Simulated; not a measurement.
# CaZn$_{2}$Sb$_{2}$ as a strained film

Method: DFT r2SCAN, scalar-relativistic, plane waves, PAW. Run with 500 eV cutoff, 12×12×6 k-mesh, Gaussian smearing of 0.01 eV, no spin polarisation.

The relaxed crystal:

```xyz
5
Lattice="4.4407 0.0000 0.0000 -2.2204 3.8458 0.0000 0.0000 0.0000 7.4629" Properties=species:S:1:pos:R:3 pbc="T T T"
Ca    0.0000    0.0000    0.0000
Zn    0.0000    2.5639    4.7179
Zn    2.2204    1.2819    2.7451
Sb    0.0000    2.5639    1.9322
Sb    2.2204    1.2819    5.5308
```

The a-b plane is strained alike in both directions, as on a substrate, while c and the atoms relax within the symmetry that the strain leaves. Stress is positive in compression; energies are free energies at the smearing used, per atom.

| strain (%) | c (Å) | σ in plane (GPa) | ΔE (meV/atom) |
| --- | --- | --- | --- |
| -3.0 | 7.5999 | 4.06 | 18.50 |
| -2.0 | 7.5542 | 2.61 | 8.03 |
| -1.0 | 7.5089 | 1.25 | 1.95 |
| +0.0 | 7.4630 | 0.00 | 0.00 |
| +1.0 | 7.4143 | -1.10 | 1.83 |
| +2.0 | 7.3629 | -2.05 | 6.92 |
| +3.0 | 7.3134 | -2.94 | 14.93 |

**Question.** Get the biaxial modulus twice, from the stresses and from the energies of the innermost pair.

**Answer.** From stress: M = −Δσ/Δε = (1.25 − (-1.10)) / 0.020 = 118 GPa. Two in-plane directions each store σε/2, so the energy density is Mε²: M = (mean ΔE)/(V ε²) = 1.89 meV / (25.490 Å³ × 0.010²) × 0.16022 GPa Å³/meV = 119 GPa. The two agree.

**Question.** How well does Mε², with M from the stresses, predict the outermost points?

**Answer.** 16.8 meV predicted against 18.5 computed at -3.0 %; 16.8 meV predicted against 14.9 computed at +3.0 %. Compression costs more than stretching, the usual sign of bonds that stiffen as they shorten.

**Question.** How does c respond, and up to what thickness can a film with 1 % or 2 % misfit stay coherent on a thick substrate?

**Answer.** c answers with ε_c = −0.63 ε. In an isotropic solid that ratio is 2ν/(1 − ν), so ν = r/(2 + r) = 0.24. A film of thickness h stores Mε²h per area, 11.8 mJ/m² per nm at 1 %. The Matthews–Blakeslee balance for pure edge misfit dislocations, h = b/(8πf(1 + ν)) × (ln(h/b) + 1), with b taken as the in-plane vector a = 4.44 Å, solved by iteration, gives 4.8 nm at f = 1 % and 1.6 nm at 2 %. This is an isotropic estimate in which the moduli cancel; the real Burgers vector, glide system, anisotropy and slow kinetics can shift it by a factor of a few, mostly upward.

Timing: 11 of the runs behind this (inputs of 5 atoms) needed 49 s to 4.6 min of wall time each (median 3.5 min), on one thread of Intel Xeon at 2.7 GHz. For example: r2SCAN single point, 49 s; r2SCAN cell relaxation (6 runs), 3.5 to 4.6 min each. Launch command: `dft run input.yaml --threads 1 --pin off --max-ram 2560MiB --backend cpu --events-out ev --progress --plain --runs-dir out`. The times give a sense of scale, and aren't a controlled comparison. The hosts were shared with other jobs. The program was a development build.
